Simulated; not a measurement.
## SiO2, one structure, two calculations

Cell: an entry of the Crystallography Open Database (COD; perhaps a calculated or model structure) whose atoms were relaxed with PBE, the cell held.

```
Si O
1.0
     7.09000    0.00000    0.00000
     0.00000    7.22000    0.00000
     0.00000    0.00000    7.30000
Si O
8 16
Direct
  0.50014 0.49964 0.46047
  0.99986 0.50036 0.96047
  0.49986 0.99964 0.03953
  0.00014 0.00036 0.53953
  0.70823 0.75035 0.74955
  0.79177 0.24965 0.24955
  0.29177 0.25035 0.75045
  0.20823 0.74965 0.25045
  0.57682 0.67010 0.58529
  0.92318 0.32990 0.08529
  0.42318 0.17010 0.91471
  0.07682 0.82990 0.41471
  0.16572 0.08022 0.67152
  0.33428 0.91978 0.17152
  0.83428 0.58022 0.82848
  0.66572 0.41978 0.32848
  0.07563 0.66999 0.08678
  0.42437 0.33001 0.58678
  0.92437 0.16999 0.41322
  0.57563 0.83001 0.91322
  0.66630 0.07890 0.17097
  0.83370 0.92110 0.67097
  0.33370 0.57890 0.32903
  0.16630 0.42110 0.82903
```

Atoms are numbered from 1 in the order listed; like atoms form one site, named after its first atom.

First run. Level of theory: DFT, PBE, plane waves and PAW, scalar-relativistic, 420 eV cutoff, Γ-centred 3×3×3 k-points, Fermi–Dirac smearing 0.02 eV.

```csv
site,atom,V_zz (10²¹ V/m²),η
Si1,1,0.54,0.17
Si5,5,0.39,0.89
O9,9,10.05,0.09
O13,13,10.05,0.12
O21,21,10.04,0.12
```

Second run. The same atoms and settings, except that the cutoff is 350 eV.

Q: Given the first result, estimate the second.

A: 

| site | atom | V_zz | η | change of V_zz |
| --- | --- | --- | --- | --- |
| Si1 | 1 | 0.54 | 0.17 | 0.00 |
| Si5 | 5 | 0.39 | 0.89 | 0.00 |
| O9 | 9 | 9.91 | 0.09 | -0.14 |
| O13 | 13 | 9.91 | 0.12 | -0.14 |
| O21 | 21 | 9.90 | 0.12 | -0.14 |

The largest change of V_zz is on O9, from 10.05 to 9.91. In per cent, |V_zz| changes by 0 on Si, -1 on O (all sites that start above 0.5).

The database positions were far from equilibrium, so the relaxed structure may not be the compound's real one.

Time and hardware: of two timed runs behind this (inputs of 24 atoms), the shorter took 18 s of wall time and the longer 2.5 min, on one thread of Intel Xeon 6975P-C (Granite Rapids). Launch command: `dft run input.yaml --threads 1 --pin off --max-ram 3072MiB --backend cpu --events-out ev --progress --plain --runs-dir out`. The hosts were shared, so the times are rough. The program was a development build.
